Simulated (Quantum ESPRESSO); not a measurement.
# CaAlSiH (P3m1) in Quantum ESPRESSO: equation of state, part 2 of 2

Quantum ESPRESSO 7.5. The steps go on from the part before.

## Step 9: Equation of state, PBE

Potentials or basis: SSSP 1.3 efficiency PBE.

No new run: the results of the series are fitted here.

Results:

- Equilibrium volume: 17.45 Å³/atom
- Bulk modulus at fixed shape and positions: 64 GPa
- Pressure derivative of the bulk modulus: 4.0

Energy against volume, from the lowest point:
```tsv
volume (Å³/atom)	energy (meV/atom)
16.414	13.73
16.763	5.84
17.113	1.37
17.462	0.00
17.811	1.43
18.160	5.41
18.510	11.69
```

Caveat: the cell was scaled at fixed shape and fractional positions, which overstates the stiffness of a crystal with free parameters, most of all of layers and chains.

Run time: the PBE equation of state behind this (4 atoms in its input) needed 8.5 min of wall time on one thread of Arm Neoverse V1. Command: `OMP_NUM_THREADS=1 pw.x -in pw.in > pw.out`. The host was shared with other jobs, which can slow a run.
